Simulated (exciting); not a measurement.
TiPd: single point with PBEsol

Crystal: TiPd.

```
Pd Ti
1.0
     3.18000    0.00000    0.00000
     0.00000    3.18000    0.00000
     0.00000    0.00000    3.18000
Pd Ti
1 1
Cartesian
  0.0000 0.0000 0.0000
  1.5900 1.5900 1.5900
```

- Program: exciting sodium
- Task: single point
- Functional: PBEsol
- Potentials or basis: all-electron LAPW+lo, shipped species files, valence relativity iora*
- rgkmax: 9
- k mesh: 8 × 8 × 8
- Occupations: fermi-dirac, width 0.05 eV
- Spin: no spin polarisation
- gmaxvr (cutoff of density and potential): 14 1/bohr
- lmaxapw (and lmaxmat): 10
- lmaxvr: 8
- nempty: 18
- Valence relativity: iora*
- epsengy: 1e-05 Ha
- epspot: 1e-05 Ha
- maxscl: 60
- Muffin-tin radii: Pd 2.3, Ti 2.0 bohr

```
Band gap on the k mesh                            : none (metal or under the smearing width)
All electrons inside the program's atomic spheres : Pd 44.32; Ti 19.43 (radii Pd 2.3, Ti 2.0 bohr)
```

Levels at points of the mesh, in eV from the Fermi level:
```tsv
k point	band 12	band 13	band 14	band 15	band 16	band 17	band 18	band 19
(0.00, 0.00, 0.00)	-2.97	-2.97	-2.97	0.48	0.48	2.15	2.15	2.15
(0.50, 0.00, 0.00)	-3.27	-3.27	-2.58	-0.82	-0.53	0.39	0.39	1.55
(0.50, 0.50, 0.00)	-3.90	-1.89	-0.70	0.49	0.49	0.90	2.19	2.19
(0.50, 0.50, 0.50)	-1.85	-1.85	-1.65	-1.65	-1.65	2.34	2.34	6.74
```

Wall time 120 s on 1 thread of Arm Neoverse V2, with other jobs on the host, peak memory 0.13 GiB.

Caveat: the log's total energy holds no entropy term; the free energy is that total less TS from the occupations.
